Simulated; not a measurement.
**Al₂HgSe₄: reading a single point**

```yaml
crystal:
  lattice:
    - [0.00000, 5.74217, 0.00000]
    - [5.74217, 0.00000, 0.00000]
    - [2.87108, 2.87108, -5.40215]
  atoms:
    - { symbol: Al, position: [0.75000, 0.25000, 0.50000] }
    - { symbol: Hg, position: [0.00000, 0.00000, 0.00000] }
    - { symbol: Se, position: [0.40300, 0.41300, 0.72400] }
    - { symbol: Se, position: [0.58700, 0.12700, 0.27600] }
    - { symbol: Se, position: [0.87300, 0.86300, 0.72400] }
    - { symbol: Se, position: [0.13700, 0.59700, 0.27600] }
    - { symbol: Al, position: [0.50000, 0.50000, 0.00000] }
```

Method: PBE, no spin polarisation; PAW, plane waves to 420 eV, 5×5×5 Γ-centred mesh, gaussian occupations (width 0.2865 eV), atoms fixed.

Charges: Bader charges in e: Al +2.13, Hg +0.37, Se -1.16. In the mean Al gives up most and Se takes most.
Formation energy: -0.69 eV an atom against the elements' usual phases (free molecules for gases, crystals otherwise, with no correction for O₂ or N₂), so it is bound against them; other compounds may still compete. Relaxing would lower it.
Band edges: Within 0.7 eV of the edges, the states project mainly on Se p (89 %) below the gap and on Hg s (36 %) and Se p (32 %) above it.
Forces: The largest is on Se4 (and as large on other atoms): 0.23 eV/Å, components (-0.07, -0.08, -0.20). It makes 123° with the line to a nearest neighbour, Al7 at 2.39 Å.
Electronic structure: The gap is 1.59 eV, direct at the points sampled. A semilocal functional usually gives too small a gap.

Origin: a database entry at a rescaled volume. Caveats: no spin-orbit coupling, which can shift this gap by tenths of an eV; wide smearing.

Timing: the run behind this (7 atoms in its input) needed 2.1 min of wall time on one thread (processor not recorded). The program was a development build.
